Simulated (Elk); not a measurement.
## CdCl2 in Elk: the effect of functional

Crystal: CdCl2.

```
Cd Cl
1.0
     1.92500    1.11140    5.82000
    -1.92500    1.11140    5.82000
     0.00000   -2.22280    5.82000
Cd Cl
1 2
Cartesian
  0.0000 0.0000 0.0000
  0.0000 0.0000 13.0950
  0.0000 0.0000 4.3650
```

Alike in all runs:

| Property | Result |
| --- | --- |
| Program | Elk 11.2.3 (patched build) |
| Task | band structure |
| Potentials or basis | APW+lo |
| rgkmax | 8 |
| k mesh | 8 × 8 × 8 |
| Occupations | fermi-dirac, width 0.05 eV |
| Spin | no spin polarisation |

Question: One run gave: gap on the mesh 3.28 eV. Which functional did it use?
A. PBEsol
B. LDA
C. TB-mBJ

Answer: A.

| functional | gap on the mesh (eV) |
| --- | --- |
| PBEsol | 3.28 |
| LDA | 3.08 |
| TB-mBJ | 5.56 |

Caveats: some core charge leaks from the spheres; this is a model potential without an energy functional, so only levels have meaning (some runs).

A k mesh can miss the band edges.

Wall times with 3 atoms in the input: PBEsol band structure, 19 s; LDA band structure, 19 s; TB-mBJ band structure, 1.8 min. They ran on 8 threads of AMD EPYC 9R45 (Zen 5). Launch command: `OMP_NUM_THREADS=8 elk`. Each time covers all that its run computed. The hosts were shared, so the times are rough.
